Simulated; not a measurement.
# YOF, one cell by several methods

```
Y O F
1.0
     1.89850    1.09610    6.29667
    -1.89850    1.09610    6.29667
     0.00000   -2.19220    6.29667
Y O F
2 2 2
Direct
  0.24120 0.24120 0.24120
  0.75880 0.75880 0.75880
  0.11700 0.11700 0.11700
  0.88300 0.88300 0.88300
  0.37200 0.37200 0.37200
  0.62800 0.62800 0.62800
```

Atoms are numbered in the order listed.

The cell comes from COD entry 2106385, which wasn't checked; take it as a given geometry.

Levels of theory: DFT, PBE, PAW with the program's default frozen-core files, scalar-relativistic; DFT, PBE, all-electron PAW with datasets made for the crystal, scalar-relativistic; DFT, PBE, all-electron LAPW, scalar-relativistic.

For PAW: a Γ-centred 8×8×8 k mesh, Fermi–Dirac smearing of 0.01 eV, cutoff 420 eV, no spin polarisation. The crystal-made all-electron datasets (AE datasets) take a cutoff of 320 eV at this cell. LAPW targets a basis error of 1 meV/atom. The runs share mesh, smearing and spin set-up. Plane-wave (PAW) pressures include the program's estimate of the Pulay term.

Stress and pressure are positive in compression.

Levels count from the top of the valence band.

```
                       quantity     PAW  AE datasets    LAPW
                 pressure (GPa)    3.34         3.34    3.34
                stress xx (GPa)    4.52         4.52    4.52
                stress zz (GPa)    0.98         0.97    0.97
          force on Y1, z (eV/Å)   0.204        0.205   0.205
          force on O3, z (eV/Å)   1.000        0.999   0.999
          force on F5, z (eV/Å)  -0.411       -0.411  -0.411
                  band gap (eV)   4.908        4.905   4.905
 highest filled level at F (eV)  -0.358       -0.358  -0.358
   lowest empty level at F (eV)   5.545        5.542   5.542
 highest filled level at Γ (eV)  -0.090       -0.090  -0.090
   lowest empty level at Γ (eV)   5.699        5.695   5.695
highest filled level at S0 (eV)  -0.005       -0.005  -0.005
  lowest empty level at S0 (eV)   4.910        4.907   4.907
```

Time and hardware: 3 timed runs behind this (inputs of 6 atoms) took 22 to 60 s of wall time each, on 2 threads of AMD EPYC 7R13 (Zen 3). Launch command: `dft run input.yaml --threads 2 --pin off --max-ram 6144MiB --backend cpu --events-out ev --progress --plain --runs-dir out`. The hosts were shared, so the times are rough. The program was a development build.
